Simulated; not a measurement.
**Pressure against volume: YbPb**

```cif
data_structure
_symmetry_space_group_name_H-M 'P4/mmm'
_symmetry_Int_Tables_number 123
_cell_length_a 3.5649
_cell_length_b 3.5649
_cell_length_c 4.5820
_cell_angle_alpha 90.000
_cell_angle_beta 90.000
_cell_angle_gamma 90.000
_cell_volume 58.23
loop_
_atom_site_label
_atom_site_type_symbol
_atom_site_symmetry_multiplicity
_atom_site_Wyckoff_symbol
_atom_site_fract_x
_atom_site_fract_y
_atom_site_fract_z
_atom_site_occupancy
Yb1 Yb 1 d 0.50000 0.50000 0.50000 1
Pb1 Pb 1 a 0.00000 0.00000 0.00000 1
```

The runs use the primitive cell with vectors (3.565, 0.000, 0.000), (0.000, 3.565, 0.000), (0.000, 0.000, 4.582) Å, to which the k mesh refers.

Structure from Materials Project entry mp-2673 (possibly hypothetical), not relaxed further.

Semilocal functionals without a Hubbard term describe localised f shells poorly; where the shell is localised, the real material differs.

No spin–orbit coupling, which matters for the heavy atoms here.

All numbers are computed: DFT, LDA, all-electron LAPW, scalar-relativistic; DFT, LDA, PAW with the program's default frozen-core files, scalar-relativistic.

For LAPW: a Γ-centred 12×12×9 k mesh, Fermi–Dirac smearing of 0.03 eV, basis error target 0.5 meV/atom, no spin polarisation. PAW takes a cutoff of 420 eV at this cell (files made with PBE, cores remade for this functional). The runs share mesh, smearing and spin set-up. Plane-wave (PAW) pressures include the program's estimate of the Pulay term.

The cell above is scaled evenly, with fractional coordinates and shape held.

```csv
V/V(cell),V (Å³/atom),"P, LAPW (GPa)","P, PAW (GPa)"
0.9405,27.382,-2.19,-2.19
0.9700,28.241,-3.36,-3.37
1.0000,29.114,-4.35,-4.35
1.0300,29.988,?,?
1.0600,30.861,-5.84,-5.84
```

(1) Fill in the row V/V(cell) = 1.0300.

## Answers

(1) P, LAPW (GPa) = -5.16, P, PAW (GPa) = -5.17.

Cost: 10 timed runs behind this (inputs of 2 atoms) took 14 s to 2.1 min of wall time each (median 70 s), on one thread (processor not recorded). The program was a development build.
